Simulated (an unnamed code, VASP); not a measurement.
## One calculation of Cr, two programs

```
Cr
1.0
     2.92686    0.00000    0.00000
     0.00000    2.92686    0.00000
     0.00000    0.00000    2.75695
Cr
2
Direct
  0.00000 0.00000 0.00000
  0.50000 0.50000 0.50000
```

Change from the starting cell: biaxial strain in the a-b plane, c and atoms relaxed: +4.0 %.

Alike in both runs: functional PBEsol; k mesh 14 × 14 × 14; occupations gaussian, width 0.1 eV; no spin polarisation.

The unnamed code relaxed the structure, and its values are those at the end. VASP's run is a single point on that final structure, the one shown.

```csv
,VASP,unnamed code
version,VASP 6.6.1,unnamed code
potentials or method,"VASP PAW PBE potentials, release 64 (Cr_pv)","scalar-relativistic, plane waves, PAW"
plane-wave cutoff (eV),520,420
valence electrons in the cell,24,28
```

The unnamed code gave:

| Property | Result |
| --- | --- |
| gap on the k mesh at the Fermi level (eV) | none |
| pressure (GPa) | -13.8 |

**Question.** Estimate VASP's values.

**Answer.** gap on the k mesh at the Fermi level (eV): none; pressure (GPa): -14.3.

A gap of «none» marks a metal or a gap that the smearing closes. The two sets of potentials don't hold the same shells in valence.

Caveats: the PAW data sets were made with another functional, which shifts forces and pressure a little (VASP); the run has no spin polarisation. Spin polarisation is off, so any magnetic state and its effect on volume and gap are missing.

Time and hardware:

- unnamed code: 48 s of wall time on 1 thread (processor not recorded), started by `dft run input.yaml --threads 1 --pin off --max-ram 1331MiB --backend cpu --events-out ev --progress --plain --runs-dir out`.

Each time is that of a single run on a host shared with other jobs, which can slow it. The unnamed code's time covers its whole relaxation, of 4 steps. The unnamed code was a development build.
